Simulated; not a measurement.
## NiPt under changes of volume

One of the cells (13.423 Å³/atom); the others are scaled copies at fixed shape and fractional positions:

```
CELL_PARAMETERS angstrom
1.35360 0.78150 4.22965
-1.35360 0.78150 4.22965
0.00000 -1.56300 4.22965
ATOMIC_POSITIONS crystal
Pt 0.50000 0.50000 0.50000
Ni 0.00000 0.00000 0.00000
```

The cell comes from a database or a generator and needn't be the stable form of this composition.

| Property | Result |
| --- | --- |
| Program | unnamed code |
| Functional | LDA |
| Potentials or basis | built-in PAW |
| Cutoff | 420 eV (not typed: the program's choice for these potentials) |
| k mesh | 11 × 11 × 11 |
| Occupations | fermi-dirac, width 0.05 eV |
| Spin | collinear spin, ferromagnetic start |
| Starting moments | [0.0, 1.0] μB |

```tsv
volume (Å³/atom)	energy over the lowest point (meV/atom)	pressure (GPa)	moment (μB per cell)
12.617	0.00	1.6	0.95
12.886	?	?	?
13.154	13.12	-8.9	0.99
13.423	31.88	-13.3	1.00
13.691	57.49	-17.1	1.01
13.960	89.09	-20.4	1.02
14.228	125.95	-23.3	1.03
```

Task: What does the run at 12.886 Å³/atom give?

Result: Energy over the lowest point 2.14 meV/atom; pressure -4.0 GPa; moment 0.97 μB per cell.

Worked out: A Birch-Murnaghan fit of order 3 (a polynomial in V^(-2/3)) to the other rows has its minimum at 12.69 Å³/atom with B0 = V·E''(V) = 273 GPa and B' = 5.0 at fixed shape and positions, which overstates the stiffness. It gives 2.15 meV/atom at 12.886 Å³/atom, against the run's 2.14, and -dE/dV = -4.0 GPa, against -4.0. A straight line through the other rows of the moment, of slope 0.0479 μB per Å³/atom, gives 0.97 μB, against the run's 0.97.

Energies are extrapolated to zero smearing.

Caveats: the PAW data sets come from PBE, with cores solved anew for the run's functional, which leaves a small shift of forces and pressure.

Time and hardware: 7 timed runs behind this (LDA single point; inputs of 2 atoms) took 12 to 19 s of wall time each (median 12 s), on one thread of Intel Xeon at 2.3 GHz. Launch command: `dft run input.yaml --threads 1 --pin off --max-ram 3584MiB --backend cpu --events-out ev --progress --plain --runs-dir out`. The hosts were shared with other jobs. The program was a development build.
